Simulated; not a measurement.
A relaxation computed with an electronic-structure code, from input to last step.

```yaml
crystal:
  lattice:
    - [-2.057903, 6.135729, 2.876406]
    - [2.057903, -6.135729, 2.876406]
    - [2.057903, 6.135729, -2.876406]
  atoms:
    - { symbol: Cu, position: [0.162348, 0.992733, 0.169615] }
    - { symbol: Cu, position: [0.823118, 0.992733, 0.830385] }
    - { symbol: Sn, position: [0.517786, 0.017786, 0.5] }
    - { symbol: Se, position: [0.943244, 0.265442, 0.677802] }
    - { symbol: Se, position: [0.58764, 0.265442, 0.322198] }
    - { symbol: Se, position: [0.215866, 0.215866, 0.0] }
basis:
  ecutwfc: 420
kpoints:
  mp_grid: { grid: [10, 10, 10] }
hamiltonian:
  xc: pbe
scf:
  occupations: { method: gaussian, width: 0.1 }
output:
  forces: true
  stress: true
  eigenvalues: true
relax:
  adjacent_minimum: "off"
  f_tol: 0.005
  max_steps: 80
  cell: { stress_tol: 0.05 }
```

```bash
dft run input.yaml --threads 1 --pin off --max-ram 2560MiB --backend cpu --events-out ev --progress --plain --runs-dir out
```

Theory: DFT PBE, scalar-relativistic, plane waves, PAW.

Of 6 frames 5 are shown, positions in Å and forces in eV/Å; the SCF threshold varies from step to step. Steps run on the plane waves of an earlier cell, with a Pulay correction in the pressure. The basis is chosen afresh for the last frame, the zero of the energies, and at times for earlier ones too; energy and pressure step there, also at an unchanged geometry.

```xyz
6
Lattice="-2.0579 6.1357 2.8764 2.0579 -6.1357 2.8764 2.0579 6.1357 -2.8764" Properties=species:S:1:pos:R:3:forces:R:3 pbc="T T T" step=1 free_energy_over_end_meV_per_atom=0.62 pressure_GPa=-0.27
Cu    2.0579   -4.0543    2.8346    0.0000    0.0570   -0.0470
Cu    2.0579    4.0543    2.8346    0.0000   -0.0570   -0.0470
Sn    0.0000    6.1357    0.1023    0.0000    0.0000    0.0305
Se    0.0000    8.3176    1.5270    0.0000    0.0398    0.0261
Se    0.0000    3.9538    1.5270    0.0000   -0.0398    0.0261
Se    0.0000    0.0000    1.2418    0.0000    0.0000    0.0112
6
Lattice="-2.0633 6.1185 2.8658 2.0633 -6.1185 2.8658 2.0633 6.1185 -2.8658" Properties=species:S:1:pos:R:3:forces:R:3 pbc="T T T" step=2 free_energy_over_end_meV_per_atom=0.15 pressure_GPa=-0.08
Cu    2.0633   -4.0391    2.8152    0.0000    0.0339   -0.0342
Cu    2.0633    4.0391    2.8152    0.0000   -0.0339   -0.0342
Sn    0.0000    6.1185    0.1094    0.0000    0.0000   -0.0324
Se    0.0000    8.3008    1.5256    0.0000    0.0193    0.0326
Se    0.0000    3.9362    1.5256    0.0000   -0.0193    0.0326
Se    0.0000    0.0000    1.2392    0.0000    0.0000    0.0356
6
Lattice="-2.0666 6.1115 2.8575 2.0666 -6.1115 2.8575 2.0666 6.1115 -2.8575" Properties=species:S:1:pos:R:3:forces:R:3 pbc="T T T" step=3 free_energy_over_end_meV_per_atom=0.00 pressure_GPa=0.05
Cu    2.0666   -4.0280    2.8018    0.0000    0.0151   -0.0172
Cu    2.0666    4.0280    2.8018    0.0000   -0.0151   -0.0172
Sn    0.0000    6.1115    0.1063    0.0000    0.0000    0.0036
Se    0.0000    8.2932    1.5270    0.0000   -0.0021    0.0109
Se    0.0000    3.9299    1.5270    0.0000    0.0021    0.0109
Se    0.0000    0.0000    1.2373    0.0000    0.0000    0.0090
6
Lattice="-2.0669 6.1165 2.8565 2.0669 -6.1165 2.8565 2.0669 6.1165 -2.8565" Properties=species:S:1:pos:R:3:forces:R:3 pbc="T T T" step=4 free_energy_over_end_meV_per_atom=-0.03 pressure_GPa=0.01
Cu    2.0669   -4.0269    2.7984    0.0000    0.0024   -0.0019
Cu    2.0669    4.0269    2.7984    0.0000   -0.0024   -0.0019
Sn    0.0000    6.1165    0.1080    0.0000    0.0000   -0.0095
Se    0.0000    8.2997    1.5282    0.0000   -0.0003    0.0004
Se    0.0000    3.9333    1.5282    0.0000    0.0003    0.0004
Se    0.0000    0.0000    1.2365    0.0000    0.0000    0.0125
6
Lattice="-2.0666 6.1177 2.8572 2.0666 -6.1177 2.8572 2.0666 6.1177 -2.8572" Properties=species:S:1:pos:R:3:forces:R:3 pbc="T T T" step=6 free_energy_over_end_meV_per_atom=0.00 pressure_GPa=0.00
Cu    2.0666   -4.0272    2.7988    0.0000   -0.0001   -0.0002
Cu    2.0666    4.0272    2.7988    0.0000    0.0001   -0.0002
Sn    0.0000    6.1177    0.1077    0.0000    0.0000    0.0018
Se    0.0000    8.3012    1.5282    0.0000   -0.0020    0.0008
Se    0.0000    3.9342    1.5282    0.0000    0.0020    0.0008
Se    0.0000    0.0000    1.2386    0.0000    0.0000   -0.0030
```

The run took 16 min on 1 thread of Intel(R) Xeon(R) Platinum 8259CL CPU @ 2.50GHz (Skylake/Cascade Lake), with other jobs on the host, peak memory 1.3 GiB.